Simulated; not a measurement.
# GdSe under changes of volume

One of the cells (24.025 Å³/atom); the others are scaled copies at fixed shape and fractional positions:

```
CELL_PARAMETERS angstrom
0.00000 2.88550 2.88550
2.88550 0.00000 2.88550
2.88550 2.88550 0.00000
ATOMIC_POSITIONS crystal
Gd 0.00000 0.00000 0.00000
Se 0.50000 0.50000 0.50000
```

| Quantity | Value |
| --- | --- |
| Program | unnamed code |
| Functional | PBEsol |
| Potentials or basis | built-in PAW |
| Cutoff | 420 eV (not typed: the program's choice for these potentials) |
| k mesh | 8 × 8 × 8 |
| Occupations | fermi-dirac, width 0.05 eV |
| Spin | collinear spin, ferromagnetic start |
| Starting moments | [7.0, 0.0] μB |

```tsv
volume (Å³/atom)	energy over the lowest point (meV/atom)	pressure (GPa)
22.583	?	?
23.064	5.94	2.8
23.544	0.42	1.0
24.025	0.00	-0.6
24.505	4.13	-2.0
24.986	12.32	-3.3
25.466	24.14	-4.4
```

Task: What does the run at 22.583 Å³/atom give?

Result: Energy over the lowest point 17.15 meV/atom; pressure 4.8 GPa.

Worked out: A Birch-Murnaghan fit of order 3 (a polynomial in V^(-2/3)) to the other rows has its minimum at 23.82 Å³/atom with B0 = V·E''(V) = 79 GPa and B' = 4.6. It gives 17.19 meV/atom at 22.583 Å³/atom, against the run's 17.15, and -dE/dV = 4.8 GPa, against 4.8.

Energies are extrapolated to zero smearing.

Caveats: a cell with one magnetic atom can't hold antiferromagnetic order, which such compounds often take; without U or exact exchange the f levels are misplaced, which can shift volumes; the PAW data sets come from PBE, with cores solved anew for the run's functional, which leaves a small shift of forces and pressure.

Timing: 7 timed runs behind this (PBEsol single point; inputs of 2 atoms) took 4.7 to 5.2 s of wall time each (median 4.8 s), on 2 threads of Arm Neoverse V1. Launch command: `dft run input.yaml --threads 2 --pin off --max-ram 5632MiB --backend cpu --events-out ev --progress --plain --runs-dir out`. The hosts were shared, and the program was a development build.
